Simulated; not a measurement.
# H3ClO (R3m), one atom moved over a plane

All numbers below come from DFT LDA, scalar-relativistic, plane waves, PAW. The runs took a 420 eV cutoff, a Γ-centred 6×6×6 mesh and Gaussian smearing (0.05 eV). No spin polarisation. Energies are free energies at this smearing, counted from the undisturbed cell; pressure is positive in compression.

Reference structure (as given, not relaxed at this level; it stands at -1.4 GPa, and it needn't be the usual structure):

```yaml
crystal:
  lattice:
    - [2.39093, 1.38041, 3.48319]
    - [-2.39093, 1.38041, 3.48319]
    - [0.00000, -2.76081, 3.48319]
  atoms:
    - { symbol: H, position: [0.64837, 0.29677, 0.29677] }
    - { symbol: H, position: [0.29677, 0.64837, 0.29677] }
    - { symbol: H, position: [0.29677, 0.29677, 0.64837] }
    - { symbol: Cl, position: [0.01532, 0.01532, 0.01532] }
    - { symbol: O, position: [0.44679, 0.44679, 0.44679] }
```

The cell holds layers and no dispersion correction was added, so their binding is poorly described.

Atom 1 (H) is moved by p along (1.000, 0.000, 0.000) and q along (0.000, 1.000, 0.000) (Å), all else fixed. Points are written (p, q).

Energy above the undisturbed cell in eV/cell (a dash: not computed):

```csv
p \ q,-0.600,-0.300,0.000,0.300,0.600
-0.600,–,–,7.83,?,1.90
-0.300,?,–,1.49,–,1.38
0.000,1.30,?,0.00,0.36,1.10
0.300,1.32,–,0.38,–,?
0.600,2.02,1.24,0.79,–,1.26
```

**Question.** Fill in the withheld energies.

**Answer.** (-0.600, 0.300): 1.73; (-0.300, -0.600): 7.70; (0.000, -0.300): 0.44; (0.300, 0.600): 0.90.

Cost: 18 of the runs behind this (LDA single point; inputs of 5 atoms) took 1.4 to 5.9 s of wall time each (median 4.8 s), on one thread (processor not recorded). The program was a development build.
